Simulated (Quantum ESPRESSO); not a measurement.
# CsCdF3 (Pm-3m) in Quantum ESPRESSO: a series of runs

The runs below take CsCdF3 through band structure, with LDA, PBEsol, r2SCAN.

All numbers are computed with Quantum ESPRESSO 7.5; they aren't measurements. Logs are shortened: lines on timing, memory, paths and dates and some standing lists are left out, and cuts for length are marked.

## (1) Starting point

Symmetry: Pm-3m, No. 221, cubic system. The conventional cell has a = 4.487 Å, b = 4.487 Å, c = 4.487 Å, α = 90.00°, β = 90.00°, γ = 90.00°. Cs (site symmetry m-3m) is surrounded by 12 F at 3.17 Å. Around Cd (site symmetry m-3m) lie 6 F at 2.24 Å. Around F (site symmetry 4/mmm) lie 2 Cd at 2.24 Å.

The cell is a database's computed one.

## (2) Band structure, LDA

Contents of pw.in:

```
&CONTROL
  calculation = 'scf'
  prefix = 'pwscf'
  outdir = './tmp'
  pseudo_dir = './pseudo'
  tprnfor = .true.
  tstress = .true.
  disk_io = 'low'
/
&SYSTEM
  ibrav = 0
  nat = 5
  ntyp = 3
  ecutwfc = 45
  ecutrho = 360
  nbnd = 30
  occupations = 'smearing'
  smearing = 'fd'
  degauss = 0.00367493
/
&ELECTRONS
  conv_thr = 1d-09
  electron_maxstep = 120
  mixing_beta = 0.5
/
ATOMIC_SPECIES
Cs   132.9055 cs_lda_v1.uspp.F.UPF
Cd   112.4140 cd_lda_v1.uspp.F.UPF
F     18.9984 f_lda_v1.4.uspp.F.UPF
CELL_PARAMETERS angstrom
   4.4868106800    0.0000000000    0.0000000000
   0.0000000000    4.4868106800    0.0000000000
   0.0000000000    0.0000000000    4.4868106800
ATOMIC_POSITIONS crystal
Cs     0.0000000000    0.0000000000    0.0000000000
Cd     0.5000000000    0.5000000000    0.5000000000
F      0.5000000000    0.5000000000    0.0000000000
F      0.5000000000    0.0000000000    0.5000000000
F      0.0000000000    0.5000000000    0.5000000000
K_POINTS automatic
6 6 6 0 0 0
```

Contents of bands.in:

```
&CONTROL
  calculation = 'bands'
  prefix = 'pwscf'
  outdir = './tmp'
  pseudo_dir = './pseudo'
  disk_io = 'low'
  verbosity = 'high'
/
&SYSTEM
  ibrav = 0
  nat = 5
  ntyp = 3
  ecutwfc = 45
  ecutrho = 360
  nbnd = 30
  occupations = 'smearing'
  smearing = 'fd'
  degauss = 0.00367493
/
&ELECTRONS
  conv_thr = 1d-08
  electron_maxstep = 120
  mixing_beta = 0.5
  diago_full_acc = .true.
  startingwfc = 'random'
/
ATOMIC_SPECIES
Cs   132.9055 cs_lda_v1.uspp.F.UPF
Cd   112.4140 cd_lda_v1.uspp.F.UPF
F     18.9984 f_lda_v1.4.uspp.F.UPF
CELL_PARAMETERS angstrom
   4.4868106800    0.0000000000    0.0000000000
   0.0000000000    4.4868106800    0.0000000000
   0.0000000000    0.0000000000    4.4868106800
ATOMIC_POSITIONS crystal
Cs     0.0000000000    0.0000000000    0.0000000000
Cd     0.5000000000    0.5000000000    0.5000000000
F      0.5000000000    0.5000000000    0.0000000000
F      0.5000000000    0.0000000000    0.5000000000
F      0.0000000000    0.5000000000    0.5000000000
K_POINTS crystal
60
 0.0000000000  0.0000000000  0.0000000000 1
 0.0000000000  0.0714285714  0.0000000000 1
 0.0000000000  0.1428571429  0.0000000000 1
 0.0000000000  0.2142857143  0.0000000000 1
 0.0000000000  0.2857142857  0.0000000000 1
 0.0000000000  0.3571428571  0.0000000000 1
 0.0000000000  0.4285714286  0.0000000000 1
 0.0000000000  0.5000000000  0.0000000000 1
 0.0714285714  0.5000000000  0.0000000000 1
 0.1428571429  0.5000000000  0.0000000000 1
 0.2142857143  0.5000000000  0.0000000000 1
 0.2857142857  0.5000000000  0.0000000000 1
 0.3571428571  0.5000000000  0.0000000000 1
 0.4285714286  0.5000000000  0.0000000000 1
 0.5000000000  0.5000000000  0.0000000000 1
 0.4545454545  0.4545454545  0.0000000000 1
 0.4090909091  0.4090909091  0.0000000000 1
 0.3636363636  0.3636363636  0.0000000000 1
 0.3181818182  0.3181818182  0.0000000000 1
 0.2727272727  0.2727272727  0.0000000000 1
 0.2272727273  0.2272727273  0.0000000000 1
 0.1818181818  0.1818181818  0.0000000000 1
 0.1363636364  0.1363636364  0.0000000000 1
 0.0909090909  0.0909090909  0.0000000000 1
 0.0454545455  0.0454545455  0.0000000000 1
 0.0000000000  0.0000000000  0.0000000000 1
 0.0357142857  0.0357142857  0.0357142857 1
 0.0714285714  0.0714285714  0.0714285714 1
 0.1071428571  0.1071428571  0.1071428571 1
 0.1428571429  0.1428571429  0.1428571429 1
 0.1785714286  0.1785714286  0.1785714286 1
 0.2142857143  0.2142857143  0.2142857143 1
 0.2500000000  0.2500000000  0.2500000000 1
 0.2857142857  0.2857142857  0.2857142857 1
 0.3214285714  0.3214285714  0.3214285714 1
 0.3571428571  0.3571428571  0.3571428571 1
 0.3928571429  0.3928571429  0.3928571429 1
 0.4285714286  0.4285714286  0.4285714286 1
 0.4642857143  0.4642857143  0.4642857143 1
 0.5000000000  0.5000000000  0.5000000000 1
 0.4545454545  0.5000000000  0.4545454545 1
 0.4090909091  0.5000000000  0.4090909091 1
 0.3636363636  0.5000000000  0.3636363636 1
 0.3181818182  0.5000000000  0.3181818182 1
 0.2727272727  0.5000000000  0.2727272727 1
 0.2272727273  0.5000000000  0.2272727273 1
 0.1818181818  0.5000000000  0.1818181818 1
 0.1363636364  0.5000000000  0.1363636364 1
 0.0909090909  0.5000000000  0.0909090909 1
 0.0454545455  0.5000000000  0.0454545455 1
 0.0000000000  0.5000000000  0.0000000000 1
 0.5000000000  0.5000000000  0.0000000000 1
 0.5000000000  0.5000000000  0.0625000000 1
 0.5000000000  0.5000000000  0.1250000000 1
 0.5000000000  0.5000000000  0.1875000000 1
 0.5000000000  0.5000000000  0.2500000000 1
 0.5000000000  0.5000000000  0.3125000000 1
 0.5000000000  0.5000000000  0.3750000000 1
 0.5000000000  0.5000000000  0.4375000000 1
 0.5000000000  0.5000000000  0.5000000000 1
```

Potentials or basis: GBRV 1.5 LDA.

Run with:

```bash
> OMP_NUM_THREADS=1 mpirun -n 2 pw.x -nk 2 -in pw.in > pw.out
> OMP_NUM_THREADS=1 mpirun -n 2 pw.x -nk 2 -in bands.in > bands.out
```

pw.out:

```text
This program is part of the open-source Quantum ESPRESSO suite
     for quantum simulation of materials; please cite
         "P. Giannozzi et al., J. Phys.:Condens. Matter 21 395502 (2009);
         "P. Giannozzi et al., J. Phys.:Condens. Matter 29 465901 (2017);
         "P. Giannozzi et al., J. Chem. Phys. 152 154105 (2020);
     in publications or presentations arising from this work. More details at

     Message from routine setup:
     using ibrav=0 with symmetry is DISCOURAGED, use correct ibrav instead

     K-points division:     npool     =       2
     Subspace diagonalization in iterative solution of the eigenvalue problem:
     a serial algorithm will be used

     G-vector sticks info
     --------------------
     sticks:   dense  smooth     PW     G-vecs:    dense   smooth      PW
     Sum        2061    1033    305                70319    24837    4067

     Using Slab Decomposition

     bravais-lattice index     =            0
     lattice parameter (alat)  =       8.4788  a.u.
     unit-cell volume          =     609.5507 (a.u.)^3
     number of atoms/cell      =            5
     number of atomic types    =            3
     number of electrons       =        42.00
     number of Kohn-Sham states=           30
     kinetic-energy cutoff     =      45.0000  Ry
     charge density cutoff     =     360.0000  Ry
     scf convergence threshold =      1.0E-09
     mixing beta               =       0.5000
     number of iterations used =            8  plain     mixing
     Exchange-correlation=  SLA  PZ   NOGX NOGC
                           (   1   1   0   0   0   0   0)

     celldm(1)=   8.478843  celldm(2)=   0.000000  celldm(3)=   0.000000
     celldm(4)=   0.000000  celldm(5)=   0.000000  celldm(6)=   0.000000

     crystal axes: (cart. coord. in units of alat)
               a(1) = (   1.000000   0.000000   0.000000 )
               a(2) = (   0.000000   1.000000   0.000000 )
               a(3) = (   0.000000   0.000000   1.000000 )

     reciprocal axes: (cart. coord. in units 2 pi/alat)
               b(1) = (  1.000000  0.000000  0.000000 )
               b(2) = (  0.000000  1.000000  0.000000 )
               b(3) = (  0.000000  0.000000  1.000000 )

     PseudoPot. # 1 for Cs read from file:
     cs_lda_v1.uspp.F.UPF
     Pseudo is Ultrasoft + core correction, Zval =  9.0
     Generated by new atomic code, or converted to UPF format
     Using radial grid of  905 points,  6 beta functions with:
                l(1) =   0
                l(2) =   0
                l(3) =   1
                l(4) =   1
                l(5) =   2
                l(6) =   2
     Q(r) pseudized with  6 coefficients,  rinner =    1.500   1.500   1.500
                                                       1.500   1.500

     PseudoPot. # 2 for Cd read from file:
     cd_lda_v1.uspp.F.UPF
     Pseudo is Ultrasoft + core correction, Zval = 12.0
     Generated by new atomic code, or converted to UPF format
     Using radial grid of  889 points,  6 beta functions with:
                l(1) =   0
                l(2) =   0
                l(3) =   1
                l(4) =   1
                l(5) =   2
                l(6) =   2
     Q(r) pseudized with  6 coefficients,  rinner =    1.000   1.000   1.000
                                                       1.000   1.000

     PseudoPot. # 3 for F  read from file:
     f_lda_v1.4.uspp.F.UPF
     Pseudo is Ultrasoft, Zval =  7.0
     Generated by new atomic code, or converted to UPF format
     Using radial grid of  799 points,  4 beta functions with:
                l(1) =   0
                l(2) =   0
                l(3) =   1
                l(4) =   1
     Q(r) pseudized with  8 coefficients,  rinner =    0.950   0.950   0.950

     atomic species   valence    mass     pseudopotential
     Cs                9.00   132.90550     Cs( 1.00)
     Cd               12.00   112.41400     Cd( 1.00)
     F                 7.00    18.99840     F ( 1.00)

     48 Sym. Ops., with inversion, found

   Cartesian axes

     site n.     atom                  positions (alat units)
         1        Cs     tau(   1) = (   0.0000000   0.0000000   0.0000000  )
         2        Cd     tau(   2) = (   0.5000000   0.5000000   0.5000000  )
         3        F      tau(   3) = (   0.5000000   0.5000000   0.0000000  )
         4        F      tau(   4) = (   0.5000000   0.0000000   0.5000000  )
         5        F      tau(   5) = (   0.0000000   0.5000000   0.5000000  )

     number of k points=    20  Fermi-Dirac smearing, width (Ry)=  0.0037
                       cart. coord. in units 2pi/alat
        k(    1) = (   0.0000000   0.0000000   0.0000000), wk =   0.0092593
        k(    2) = (   0.0000000   0.0000000   0.1666667), wk =   0.0555556
        k(    3) = (   0.0000000   0.0000000   0.3333333), wk =   0.0555556
        k(    4) = (   0.0000000   0.0000000  -0.5000000), wk =   0.0277778
        k(    5) = (   0.0000000   0.1666667   0.1666667), wk =   0.1111111
        k(    6) = (   0.0000000   0.1666667   0.3333333), wk =   0.2222222
[... 12 lines left out ...]
        k(   19) = (   0.3333333  -0.5000000  -0.5000000), wk =   0.0555556
        k(   20) = (  -0.5000000  -0.5000000  -0.5000000), wk =   0.0092593

     Dense  grid:    70319 G-vectors     FFT dimensions: (  54,  54,  54)

     Smooth grid:    24837 G-vectors     FFT dimensions: (  40,  40,  40)

     Initial potential from superposition of free atoms

     starting charge      41.4681, renormalised to      42.0000

     negative rho (up, down):  2.073E-02 0.000E+00
     Starting wfcs are   34 randomized atomic wfcs

     Self-consistent Calculation

     iteration #  1     ecut=    45.00 Ry     beta= 0.50
     Davidson diagonalization with overlap
     ethr =  1.00E-02,  avg # of iterations =  4.2

     Threshold (ethr) on eigenvalues was too large:
     Diagonalizing with lowered threshold

     Davidson diagonalization with overlap
     ethr =  6.51E-04,  avg # of iterations =  1.0

     negative rho (up, down):  2.088E-02 0.000E+00
[... 58 lines left out ...]
     iteration #  8     ecut=    45.00 Ry     beta= 0.50
     Davidson diagonalization with overlap
     ethr =  8.82E-11,  avg # of iterations =  3.0

     negative rho (up, down):  2.129E-02 0.000E+00

     End of self-consistent calculation

          k = 0.0000 0.0000 0.0000 (  3071 PWs)   bands (ev):

   -16.5133 -16.1333 -16.1333 -14.2208  -1.3417  -1.3417  -1.3417  -1.2461
    -1.2461  -1.2461  -0.8625  -0.8625   0.9375   0.9375   0.9375   2.2112
     2.2112   2.2112   2.5768   2.5768   2.5768   6.7199  11.0556  11.0556
    13.1747  13.9371  13.9371  13.9371  15.7828  15.7828
[... 52 lines left out ...]
   -16.2659 -16.1776 -16.1514 -14.2870  -2.3493  -1.8107  -1.6786  -1.4886
    -1.4504  -1.3807  -1.2814  -0.8391   0.7682   0.9036   1.9640   2.2659
     2.3376   2.3432   2.3571   2.5786   3.4420   9.7416  12.0021  12.9301
    12.9848  13.6962  14.0750  15.0812  15.2481  15.4854

          k = 0.0000-0.5000-0.5000 (  3136 PWs)   bands (ev):

   -16.2303 -16.1693 -16.1693 -14.2921  -2.4325  -1.9685  -1.6052  -1.5153
    -1.5153  -1.4221  -1.4221  -0.8784   0.7701   0.9488   1.9944   2.2926
     2.2926   2.4320   2.4320   2.6066   3.7366   9.9640  12.5569  13.0712
    13.0712  14.0435  14.0435  14.3648  14.7871  16.1841
[... 31 lines left out ...]
   -16.2478 -16.1743 -16.1515 -14.2821  -2.3505  -1.9121  -1.8963  -1.7639
    -1.5917  -1.1649  -1.1279  -0.8463  -0.2313   2.0027   2.1163   2.3902
     2.4105   2.4296   2.4463   2.5926   3.4436   9.8558  11.8707  12.1052
    13.0249  13.9362  14.1705  14.5460  15.7300  16.3866

          k = 0.1667-0.5000-0.5000 (  3124 PWs)   bands (ev):

   -16.2137 -16.1677 -16.1677 -14.2838  -2.4319  -2.0486  -1.8538  -1.8538
    -1.7900  -1.1272  -1.1272  -0.8757  -0.2877   2.1931   2.2064   2.3589
     2.3589   2.5030   2.5030   2.6090   3.7370  10.0659  12.0582  12.0582
    12.9873  13.3307  15.0924  15.0924  15.9043  16.1184
[... 10 lines left out ...]
   -16.2080 -16.1678 -16.1550 -14.2720  -2.3671  -2.1781  -2.1100  -2.0397
    -1.9153  -0.9980  -0.9795  -0.8572  -0.7730   2.3784   2.4090   2.5218
     2.5274   2.5594   2.6287   3.1608   3.5137  10.1675  11.2954  11.3120
    12.8411  14.0541  14.3809  15.5364  16.0798  16.8960

          k = 0.3333-0.5000-0.5000 (  3136 PWs)   bands (ev):

   -16.1800 -16.1646 -16.1646 -14.2670  -2.4306  -2.2816  -2.1441  -2.1441
    -2.1095  -0.9301  -0.9301  -0.9102  -0.8726   2.5233   2.5233   2.5378
     2.6137   2.6295   2.6295   3.3073   3.7379  10.3747  11.0531  11.0531
    12.3072  14.2592  15.9931  16.1377  16.1377  16.2226

          k =-0.5000-0.5000-0.5000 (  3112 PWs)   bands (ev):

   -16.1630 -16.1630 -16.1630 -14.2585  -2.4300  -2.4300  -2.2515  -2.2515
    -2.2515  -1.0673  -0.8715  -0.8715  -0.8715   2.6160   2.6160   2.6160
     2.6904   2.6904   2.6904   3.7383   3.7383  10.6712  10.6712  10.6712
    11.7652  15.9333  15.9333  16.2405  16.6054  16.6054

     the Fermi energy is     5.4744 ev

!    total energy              =    -323.64336693 Ry
     estimated scf accuracy    <          7.6E-10 Ry
     smearing contrib. (-TS)   =      -0.00000000 Ry
     internal energy E=F+TS    =    -323.64336693 Ry

     The total energy is F=E-TS. E is the sum of the following terms:
     one-electron contribution =    -119.19009041 Ry
     hartree contribution      =      89.05598657 Ry
     xc contribution           =     -96.72567927 Ry
     ewald contribution        =    -196.78358383 Ry

     convergence has been achieved in   8 iterations

     negative rho (up, down):  2.129E-02 0.000E+00

     Forces acting on atoms (cartesian axes, Ry/au):

     atom    1 type  1   force =     0.00000000    0.00000000    0.00000000
     atom    2 type  2   force =     0.00000000    0.00000000    0.00000000
     atom    3 type  3   force =     0.00000000    0.00000000    0.00000000
     atom    4 type  3   force =     0.00000000    0.00000000    0.00000000
     atom    5 type  3   force =     0.00000000    0.00000000    0.00000000

     Total force =     0.000000     Total SCF correction =     0.000000

     Computing stress (Cartesian axis) and pressure

     negative rho (up, down):  2.129E-02 0.000E+00
          total   stress  (Ry/bohr**3)                   (kbar)     P=      -43.34
  -0.00029459   0.00000000   0.00000000          -43.34        0.00        0.00
   0.00000000  -0.00029459   0.00000000            0.00      -43.34        0.00
   0.00000000   0.00000000  -0.00029459            0.00        0.00      -43.34

=------------------------------------------------------------------------------=
   JOB DONE.
=------------------------------------------------------------------------------=
```

It took 2.3 min on 2 MPI ranks of Intel Xeon Platinum 8259CL at 2.50GHz (Skylake/Cascade Lake), shared host; peak memory 0.44 GiB.

Results:

```
Free energy             : -4403.3923 eV
Pressure                : -4.3 GPa
Band gap on the k mesh  : 2.98 eV, indirect (least direct gap 4.14 eV)
Band gap along the path : 2.98 eV, indirect (least direct gap 4.14 eV)
```

Levels at the corners of the path, in eV from the valence-band top:
| point | band 19 | band 20 | band 21 | band 22 | band 23 | band 24 |
| --- | --- | --- | --- | --- | --- | --- |
| Γ | -1.16 | -1.16 | -1.16 | 2.98 | 7.32 | 7.32 |
| X | -1.55 | -1.19 | -1.19 | 5.46 | 7.24 | 8.17 |
| M | -1.31 | -1.13 | 0.00 | 6.23 | 8.82 | 9.33 |
| Γ | -1.16 | -1.16 | -1.16 | 2.98 | 7.32 | 7.32 |
| R | -1.05 | 0.00 | 0.00 | 6.93 | 6.93 | 6.93 |
| X | -1.55 | -1.19 | -1.19 | 5.46 | 7.24 | 8.17 |
| M | -1.31 | -1.13 | 0.00 | 6.23 | 8.82 | 9.33 |
| R | -1.05 | 0.00 | 0.00 | 6.93 | 6.93 | 6.93 |

Caveat: some levels on the path didn't converge; spin-orbit coupling is left out, which moves the levels of the heavy elements.

## (3) Band structure, PBEsol

pw.in: that of step 2 with these lines changed.

```diff
@@ -26,5 +26,5 @@
 ATOMIC_SPECIES
-Cs   132.9055 cs_lda_v1.uspp.F.UPF
-Cd   112.4140 cd_lda_v1.uspp.F.UPF
-F     18.9984 f_lda_v1.4.uspp.F.UPF
+Cs   132.9055 cs_pbesol_v1.uspp.F.UPF
+Cd   112.4140 cd_pbesol_v1.uspp.F.UPF
+F     18.9984 f_pbesol_v1.4.uspp.F.UPF
 CELL_PARAMETERS angstrom
```

bands.in: that of step 2 with these lines changed.

```diff
@@ -27,5 +27,5 @@
 ATOMIC_SPECIES
-Cs   132.9055 cs_lda_v1.uspp.F.UPF
-Cd   112.4140 cd_lda_v1.uspp.F.UPF
-F     18.9984 f_lda_v1.4.uspp.F.UPF
+Cs   132.9055 cs_pbesol_v1.uspp.F.UPF
+Cd   112.4140 cd_pbesol_v1.uspp.F.UPF
+F     18.9984 f_pbesol_v1.4.uspp.F.UPF
 CELL_PARAMETERS angstrom
```

Potentials or basis: GBRV 1.5 PBEsol.

Run with:

```bash
> OMP_NUM_THREADS=1 mpirun -n 2 pw.x -nk 2 -in pw.in > pw.out
> OMP_NUM_THREADS=1 mpirun -n 2 pw.x -nk 2 -in bands.in > bands.out
```

Run time: 2.3 min. Hardware: 2 MPI ranks of Intel Xeon Platinum 8259CL at 2.50GHz (Skylake/Cascade Lake), shared host; peak memory 0.44 GiB.

It converged, with:

* Free energy: -4399.3011 eV
* Pressure: -0.8 GPa
* Band gap on the k mesh: 3.13 eV, indirect (least direct gap 4.28 eV)
* Band gap along the path: 3.13 eV, indirect (least direct gap 4.28 eV)

Levels at the corners of the path, in eV from the valence-band top:
```
point  band 18  band 19  band 20  band 21  band 22  band 23  band 24  band 25
    Γ    -1.50    -1.15    -1.15    -1.15     3.13     7.40     7.40     9.64
    X    -1.52    -1.52    -1.18    -1.18     5.59     7.37     8.24     9.61
    M    -1.30    -1.30    -1.11     0.00     6.34     8.90     9.47     9.47
    Γ    -1.50    -1.15    -1.15    -1.15     3.13     7.40     7.40     9.64
    R    -1.06    -1.06     0.00     0.00     7.03     7.03     7.03     8.18
    X    -1.52    -1.52    -1.18    -1.18     5.59     7.37     8.24     9.61
    M    -1.30    -1.30    -1.11     0.00     6.34     8.90     9.47     9.47
    R    -1.06    -1.06     0.00     0.00     7.03     7.03     7.03     8.18
```

Caveat: some levels on the path didn't converge; spin-orbit coupling is left out, which moves the levels of the heavy elements.

(Continued in part 2 of 2.)
